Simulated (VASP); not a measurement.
The system is CaCl2.

```
Ca Cl
1.0
     6.40524    0.00000    0.00000
     0.00000    6.40524    0.00000
     0.00000    0.00000    4.18433
Ca Cl
2 4
Direct
  0.00000 0.00000 0.00000
  0.50000 0.50000 0.50000
  0.19680 0.80320 0.50000
  0.30320 0.30320 0.00000
  0.80320 0.19680 0.50000
  0.69680 0.69680 0.00000
```

The cell comes from a database or a generator and needn't be the stable form of this composition.

Program: VASP 6.6.1. Alike in all runs: no spin polarisation; cell as given; k mesh 4 × 4 × 7; cutoff (eV) 520.

Problem. Order these runs on this cell by their band gap on the k mesh, lowest first.
A. level RPBE; potentials or basis VASP PAW PBE potentials, release 64 (Ca_sv, Cl); smearing fermi-dirac 0.05 eV; further INCAR settings ALGO = Normal; EDIFF = 1e-06
B. level LDA; potentials or basis VASP PAW LDA potentials, release 64 (Ca_sv, Cl); smearing fermi-dirac 0.05 eV; further INCAR settings ALGO = Normal; EDIFF = 1e-07
C. level PBE; potentials or basis VASP PAW PBE potentials, release 64 (Ca_sv, Cl); smearing gaussian 0.011 eV; further INCAR settings ALGO = Fast; EDIFF = 1e-06

Solution. B (5.06 eV), C (5.36 eV), A (5.53 eV).

Caveats: an odd mesh through Γ misses points on the zone boundary, where band edges often lie (some runs).

Wall times with 6 atoms in the input: PBE single point, 3.6 min; RPBE band structure, 5.6 min; LDA band structure, 7.3 min. They ran on one MPI rank of Intel Xeon Platinum 8375C (Ice Lake). Launch command: `mpirun -np 1 vasp_std > vasp.out`. Each time covers all that its run computed. The hosts were shared, so the times are rough.
